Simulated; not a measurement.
## VW under pressure: fit and missing row

VW, Cmmm, a = 3.097 Å, b = 4.448 Å, c = 4.300 Å. The structure is a Materials Project entry; whether it is the stable form wasn't checked. The program: PBE, PAW, 420 eV, Γ-centred 16×16×10 mesh on 2 atoms, Gaussian smearing 0.10 eV; no spin polarisation. Cell and atoms are relaxed at each pressure, and no other structure is tried, so the rows at high pressure may lie past a change of phase.

| V (Å³/atom) | P (GPa) |
| --- | --- |
| 11.725 | 90.00 |
| 12.720 | 50.00 |
| ? | 25.00 |
| 14.154 | 11.99 |
| 14.572 | 4.00 |
| 14.748 | 0.99 |
| 14.807 | 0.00 |
| 14.870 | -1.02 |

Take V0 = 14.807 Å³/atom, fit the third-order Birch–Murnaghan form to the other rows, and predict the missing volume.

With the Eulerian strain f = ½[(V0/V)^(2/3) − 1] and y = P/[3f(1 + 2f)^(5/2)], the form is the line y = B0 + 1.5 B0 (B0′ − 4) f. Rows (f, y): 0.08417, 241.6; 0.05329, 242.8; 0.01526, 242.9; 0.00536, 242.2; 0.00133, 246.5; -0.00141, 242.8. Means f = 0.02633, y = 243.13; Σ(Δf)² = 0.006029, ΣΔfΔy = -0.1504; the slope is their ratio. y = 243.8 − 24.95 f GPa, so B0 = 243.8 GPa and B0′ = 4 + 2 × (-24.95)/(3 × 243.8) = 3.93. P = 25.00 GPa is met at f = 0.02968 (y = 243.06), so V = V0 (1 + 2f)^(−3/2) = 13.580 Å³/atom. The run gave 13.580 Å³/atom, the same to the digits shown.

The mesh isn't the same in all rows (16×16×10, 18×18×10). Spin–orbit coupling is left out, which can shift energies with elements as heavy as these.

Cost: 8 of the runs behind this (inputs of 2 atoms) took 22 s to 2.1 min of wall time each (median 28 s), on one thread of Intel Xeon Platinum 8259CL (Skylake/Cascade Lake), where recorded. Among them: PBE cell relaxation, 2.1 min. Launch command of the longest: `dft run input.yaml --threads 1 --pin off --max-ram 3072MiB --backend cpu --events-out ev --progress --plain --runs-dir out`. Some hosts were shared, so the times are rough. The program was a development build.
